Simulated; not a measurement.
# ZrO2 (Pca2_1): further runs, part 2 of 3

**3. Band structure, revPBE**

The input, input.yaml:

```yaml
crystal:
  lattice:
    - [5.26, 0.0, 0.0]
    - [0.0, 5.068, 0.0]
    - [0.0, 0.0, 5.077]
  atoms:
    - { symbol: Zr, position: [0.53, 0.733, 0.25] }
    - { symbol: Zr, position: [0.47, 0.267, 0.75] }
    - { symbol: Zr, position: [0.03, 0.267, 0.25] }
    - { symbol: Zr, position: [0.97, 0.733, 0.75] }
    - { symbol: O, position: [0.729, 0.463, 0.5] }
    - { symbol: O, position: [0.271, 0.537, 0.0] }
    - { symbol: O, position: [0.229, 0.537, 0.5] }
    - { symbol: O, position: [0.771, 0.463, 0.0] }
    - { symbol: O, position: [0.861, 0.932, 0.394] }
    - { symbol: O, position: [0.139, 0.068, 0.894] }
    - { symbol: O, position: [0.361, 0.068, 0.394] }
    - { symbol: O, position: [0.639, 0.932, 0.894] }
hamiltonian:
  xc: revpbe
  pseudopotentials: { kind: paw }
kpoints:
  mp_grid: { grid: [4, 4, 4] }
  band_path:
    path:
      - [[0.0, 0.0, 0.0], [0.0, 0.5, 0.0], [0.0, 0.5, 0.5], [0.0, 0.0, 0.5], [0.0, 0.0, 0.0], [0.5, 0.0, 0.0], [0.5, 0.5, 0.0], [0.5, 0.5, 0.5], [0.5, 0.0, 0.5], [0.5, 0.0, 0.0]]
      - [[0.0, 0.0, 0.5], [0.5, 0.0, 0.5]]
      - [[0.5, 0.5, 0.0], [0.0, 0.5, 0.0]]
      - [[0.0, 0.5, 0.5], [0.5, 0.5, 0.5]]
    npoints: 10
scf:
  occupations: { method: fermi_dirac, width: 0.05 }
  n_extra_bands: 30
output:
  forces: true
  stress: true
  eigenvalues: true
  fatbands: true
```

Potentials or basis: built-in PAW.

Command:

```bash
$ dft run input.yaml --threads 4 --pin off --max-ram 11264MiB --backend cpu --events-out ev --progress --plain --runs-dir out
```

Log:

```text
Warning: RAYON_NUM_THREADS=4 ignored (pool sized by the plan → 4); use --threads N
scf.n_extra_bands = 30 over 48 filled bands (N_el = 96.0): the run solves 78 bands
Engine: dft, aarch64-unknown-linux-gnu
Pseudopotentials: kind: paw
Pseudopotential: Zr, paw, valence charge 12, recommended cutoff 420 eV (normal), Zr.paw
Pseudopotential: O, paw, valence charge 6, recommended cutoff 420 eV (normal), O.paw
Functional definition: revPBE
  parameter kappa = 1.245
  parameter beta = 0.06672455060314922
  exchange = pbe_x(kappa = kappa, mu = beta*pi^2/3)
  correlation = pbe_c(beta = beta)
Crystal: 12 atoms, lattice volume = 135.341 Å³
Basis set: ecut = 420 eV, 2629 PW (Γ), exchange–correlation on 72×72×72 points (8 copies of the dense FFT grid, shifted against one another)
Bands: 78, of which v1, the nominal top of the filled ones, is band 48 counted from 1 (47 counted from 0)
Symmetry: 4 space group operations
Space group: Pca21 (ITA 29), of the structure as read, at distance tolerance 5.1e-5 Å
k-points: 27 of 64 (time reversal used)
Non-local potential: Zr, projectors of the file, l = 0: 3, l = 1: 2, l = 2: 2, l = 3: 2
Non-local potential: O, projectors of the file, l = 0: 2, l = 1: 2, l = 2: 1
PAW form: soft (Blöchl's): semilocal exchange-correlation on the pseudo side does not see the compensation charge
PAW frozen core: Zr, regenerated for the run's functional, and the local potential with it (the file was generated under x = pbe(κ = 0.804, μ = 0.2195149727645171), c = pbe(β = 0.06672455060314922))
PAW frozen core: O, regenerated for the run's functional, and the local potential with it (the file was generated under x = pbe(κ = 0.804, μ = 0.2195149727645171), c = pbe(β = 0.06672455060314922))
PAW one-centre angular grid: Zr, 590 points (default); XC on 64 Gauss nodes
PAW one-centre angular grid: O, 110 points (default); XC on 64 Gauss nodes
Initial density: superposition of atomic densities (neutral atoms: chi_scale 0, normalization atom), corrected by the library's trained network
Initial wavefunctions: pseudopotential atomic-orbital guess
Functional: x = revpbe(κ = 1.245, μ = 0.2195149727645171), c = pbe(β = 0.06672455060314922)
SCF iter   1: F=—  HF=-21324.799226 eV  |F-HF|=—  |Δ(HF+E_count)|=         —  Δρ=4.98e-3  dr2=2.84e-2  ethr=1.77e-3  ⟨swp⟩=5.0  Hψ=8403  notcnv=0  defer=311
preconditioner: auto → Resta (q_TF=auto, 2.577 Å⁻¹)  ε∞=3.2  [insulator: Δε(μ)=3.981 eV  Ē_g=20.173 eV  σ=0.050 eV  W_gap=1.00  n_scr=32 (ndim 8)  ℏωp=29.9 eV  f_vac=0.004  D(μ)=0.00/eV (n_scr^D=0)  ε∞_Penn≈3.2]
SCF iter   2: F=—  HF=-21324.797671 eV  |F-HF|=—  |Δ(HF+E_count)|=   1.55e-3  Δρ=2.53e-3  dr2=8.40e-3  ethr=2.96e-5  ⟨swp⟩=1.0  Hψ=2430  notcnv=0  defer=418
SCF iter   3: F=—  HF=-21324.797544 eV  |F-HF|=—  |Δ(HF+E_count)|=   1.27e-4  Δρ=3.22e-4  dr2=2.28e-4  ethr=8.75e-6  ⟨swp⟩=2.1  Hψ=2096  notcnv=0  defer=418
SCF iter   4: F=—  HF=-21324.797540 eV  |F-HF|=—  |Δ(HF+E_count)|=   4.26e-6  Δρ=7.25e-5  dr2=6.73e-6  ethr=2.37e-7  ⟨swp⟩=2.0  Hψ=2700  notcnv=0  defer=418
SCF iter   5: F=—  HF=-21324.797350 eV  |F-HF|=—  |Δ(HF+E_count)|=   1.91e-4  Δρ=1.66e-5  dr2=2.79e-7  ethr=7.01e-9  ⟨swp⟩=2.0  Hψ=2618  notcnv=0  defer=418
SCF iter   6: F=-21324.797350 eV  HF=-21324.797350 eV  |F-HF|=1.89e-8  |Δ(HF+E_count)|=   4.34e-7  Δρ=3.82e-6  dr2=2.03e-8  ethr=1.04e-10  ⟨swp⟩=10.4  Hψ=10781  notcnv=0
SCF 1 converged in 6 iterations: F = -21324.797350 eV  dr2 = 2.03e-8
NSCF: frozen V_eff on 124 k-points
SCF converged after 6 iterations
Free energy (F): -21324.797350 eV
Harris-Foulkes:  -21324.797350 eV  (|F-HF|=1.89e-8)
Internal energy: -21324.797350 eV  (E = F + TS)
E sigma→0 (E₀):  -21324.797350 eV
Fermi energy:    13.322896 eV
--- Per-component energies (eV) ---
  E_band       = -288.084491
  E_kinetic    = 2756.937824
  E_local      = -4729.907965  (includes V_loc(G=0)·N_el)
  E_nonlocal   = 678.226390
  E_hartree    = 1567.558847
  E_xc         = -1251.575596
  E_vxc        = -1533.347365  (∫ρ·V_xc dr)
  E_paw        = -13102.434686  (= ΣΔE_a)
  E_vpaw       = -595.125391  (= ΣTr[D̂ρ^β])
  E_aug_tail   = 0.019738  (compensation charges beyond the density's cutoff)
  E_ewald      = -7243.274588
  E_core_change = -0.347314  (= ΣΔE_core)
  E_smearing   = -0.000000  (= −TS)
  E_closure    = -0.000000  (closes the sum)
  Σ components = -21324.797350   (vs F -21324.797350, Δ=0.00e0)
--- Forces (eV/Å), atoms counted from 1 ---
  atom   1  Zr    -0.00668088     0.18641633     0.15938756
  atom   2  Zr     0.00668088    -0.18641633     0.15938756
  atom   3  Zr    -0.00668088    -0.18641633     0.15938756
  atom   4  Zr     0.00668088     0.18641633     0.15938756
  atom   5  O      0.07567392    -0.01654723    -0.11704333
  atom   6  O     -0.07567392     0.01654723    -0.11704333
  atom   7  O      0.07567392     0.01654723    -0.11704333
  atom   8  O     -0.07567392    -0.01654723    -0.11704333
  atom   9  O      0.20290110     0.12890848    -0.04235752
  atom  10  O     -0.20290110    -0.12890848    -0.04235752
  atom  11  O      0.20290110    -0.12890848    -0.04235752
  atom  12  O     -0.20290110     0.12890848    -0.04235752
  max |Σ_I F_I| component: 5.32e-5 eV/Å
--- Stress (GPa, compression-positive) ---
       10.015951       0.000000       0.000000
        0.000000       8.651379       0.000000
        0.000000       0.000000       9.705086
  P = ⅓ Tr σ = 9.4575 GPa (94.575 kbar)
--- Band table (eV; the first three rows and the last of 27) ---
  k-point 0: bands = ["-36.2608", "-36.1991", "-36.1978", "-36.1940", "-14.8775", "-14.8683", "-14.8539", "-14.4343", "-14.3589", "-14.3349", "-14.3199", "-14.2997", "-14.2762", "-14.1494", "-14.1332", "-14.1225", "-6.4460", "-5.3579", "-5.2253", "-5.2083", "-4.4267", "-4.4196", "-4.3819", "-4.1905", "6.1833", "6.2968", "6.4008", "6.7375", "6.9238", "6.9769", "8.3922", "8.4024", "8.5058", "8.6210", "8.9194", "9.0277", "9.3632", "9.3674", "9.4894", "9.8446", "10.0169", "10.1680", "10.2750", "10.4615", "10.6029", "11.0912", "11.2514", "11.3907", "15.8114", "15.8625", "16.0557", "16.3508", "16.3877", "16.5912", "16.8453", "17.1260", "17.3100", "17.7195", "17.7714", "17.8639", "18.0485", "18.0834", "18.6823", "19.1533", "19.3501", "20.0460", "20.7035", "20.7115", "20.8440", "23.9023", "24.6425", "24.6794", "24.8468", "25.1719", "25.5237", "26.1484", "26.2237", "26.2439"]
  k-point 1: bands = ["-36.2511", "-36.2038", "-36.1988", "-36.1980", "-14.8040", "-14.7992", "-14.7935", "-14.5145", "-14.3944", "-14.3440", "-14.3347", "-14.3110", "-14.2484", "-14.2076", "-14.1735", "-14.1563", "-6.1795", "-5.3230", "-5.2291", "-5.1776", "-4.5976", "-4.4230", "-4.3929", "-4.3035", "6.3028", "6.4527", "6.7372", "6.8771", "7.0735", "7.5058", "7.9880", "8.0501", "8.3118", "8.6110", "8.6329", "9.1127", "9.1859", "9.2356", "9.4118", "9.7452", "9.8897", "10.1201", "10.3135", "10.5223", "10.6089", "11.0397", "11.1722", "11.2591", "15.5904", "15.8198", "15.9326", "16.1956", "16.6111", "16.7358", "16.8375", "16.8687", "17.6015", "17.9046", "17.9426", "17.9572", "18.1806", "18.4418", "18.9722", "19.2457", "19.4393", "20.1552", "20.4961", "20.5452", "20.6481", "22.8037", "23.8150", "24.5519", "25.2331", "25.4242", "25.5065", "25.9888", "26.5394", "27.1084"]
  k-point 2: bands = ["-36.2275", "-36.2275", "-36.1984", "-36.1984", "-14.6729", "-14.6729", "-14.6630", "-14.6630", "-14.4837", "-14.4837", "-14.3195", "-14.3195", "-14.2229", "-14.2229", "-14.2044", "-14.2044", "-5.5662", "-5.5662", "-5.2598", "-5.2598", "-4.5597", "-4.5597", "-4.4124", "-4.4124", "6.5755", "6.5755", "7.3874", "7.3874", "7.4113", "7.4113", "7.7390", "7.7390", "8.0208", "8.0208", "8.9406", "8.9406", "8.9689", "8.9689", "9.4475", "9.4475", "9.7303", "9.7303", "10.5056", "10.5056", "10.9975", "10.9975", "11.1256", "11.1256", "15.4834", "15.4834", "15.9491", "15.9491", "16.8439", "16.8439", "16.9030", "16.9030", "17.8829", "17.8829", "18.0286", "18.0286", "18.3934", "18.3934", "19.4730", "19.4730", "20.2427", "20.2427", "20.2433", "20.2433", "20.8300", "20.8300", "24.0581", "24.0581", "25.5907", "25.5907", "25.6252", "25.6252", "27.3435", "27.3435"]
  k-point 26: bands = ["-36.2128", "-36.2128", "-36.2128", "-36.2128", "-14.8440", "-14.8440", "-14.8440", "-14.8440", "-14.2355", "-14.2355", "-14.2355", "-14.2355", "-14.1887", "-14.1887", "-14.1887", "-14.1887", "-5.5861", "-5.5861", "-5.5861", "-5.5861", "-4.3218", "-4.3218", "-4.3218", "-4.3218", "7.2913", "7.2913", "7.2913", "7.2913", "7.4969", "7.4969", "7.4969", "7.4969", "8.6751", "8.6751", "8.6751", "8.6751", "9.3370", "9.3370", "9.3370", "9.3370", "9.9303", "9.9303", "9.9303", "9.9303", "10.5552", "10.5552", "10.5552", "10.5552", "15.5126", "15.5126", "15.5126", "15.5126", "16.5107", "16.5107", "16.5107", "16.5107", "17.5045", "17.5045", "17.5045", "17.5045", "19.2247", "19.2247", "19.2247", "19.2247", "20.5837", "20.5837", "20.5837", "20.5837", "22.5808", "22.5808", "22.5808", "22.5808", "25.0324", "25.0324", "25.0324", "25.0324", "28.9110", "28.9110"]
```

It took 53 s on 4 threads of Arm Neoverse V1, shared host; peak memory 0.95 GiB.

Results:

```yaml
Free_energy: -21324.7974 eV
Pressure: 9.5 GPa
Largest_force: 0.245 eV/Å
Band_gap_on_the_k_mesh: 3.91 eV, indirect (least direct gap 4.04 eV)
Band_gap_along_the_path: 3.91 eV, indirect (least direct gap 4.03 eV)
```

Forces in eV/Å, atoms in the order of the input:
```
Zr  -0.007  0.186  0.159
Zr   0.007 -0.186  0.159
Zr  -0.007 -0.186  0.159
Zr   0.007  0.186  0.159
O    0.076 -0.017 -0.117
O   -0.076  0.017 -0.117
O    0.076  0.017 -0.117
O   -0.076 -0.017 -0.117
O    0.203  0.129 -0.042
O   -0.203 -0.129 -0.042
O    0.203 -0.129 -0.042
O   -0.203  0.129 -0.042
```

Levels at the corners of the path, in eV from the valence-band top:
| point | band 46 | band 47 | band 48 | band 49 | band 50 | band 51 |
| --- | --- | --- | --- | --- | --- | --- |
| Γ | -0.30 | -0.14 | 0.00 | 4.42 | 4.47 | 4.67 |
| X | -0.42 | -0.18 | -0.13 | 3.91 | 4.35 | 4.47 |
| S | -0.95 | -0.38 | -0.38 | 4.01 | 4.01 | 4.30 |
| Y | -0.39 | -0.27 | -0.27 | 4.09 | 4.09 | 4.56 |
| Γ | -0.30 | -0.14 | 0.00 | 4.42 | 4.47 | 4.67 |
| Z | -0.68 | -0.44 | -0.44 | 4.59 | 4.59 | 4.96 |
| U | -0.75 | -0.50 | -0.50 | 4.26 | 4.26 | 4.50 |
| R | -0.84 | -0.84 | -0.84 | 4.12 | 4.12 | 4.12 |
| T | -0.72 | -0.72 | -0.72 | 4.54 | 4.54 | 4.54 |
| Z | -0.68 | -0.44 | -0.44 | 4.59 | 4.59 | 4.96 |
| Y | -0.39 | -0.27 | -0.27 | 4.09 | 4.09 | 4.56 |
| T | -0.72 | -0.72 | -0.72 | 4.54 | 4.54 | 4.54 |
| U | -0.75 | -0.50 | -0.50 | 4.26 | 4.26 | 4.50 |
| X | -0.42 | -0.18 | -0.13 | 3.91 | 4.35 | 4.47 |
| S | -0.95 | -0.38 | -0.38 | 4.01 | 4.01 | 4.30 |
| R | -0.84 | -0.84 | -0.84 | 4.12 | 4.12 | 4.12 |

Caveat: the pressure holds a Pulay correction of +0.6 GPa for the finite cutoff; the PAW data sets come from PBE, with cores solved anew for the run's functional, which leaves a small shift of forces and pressure.

(Part 2 of 3 ends here.)
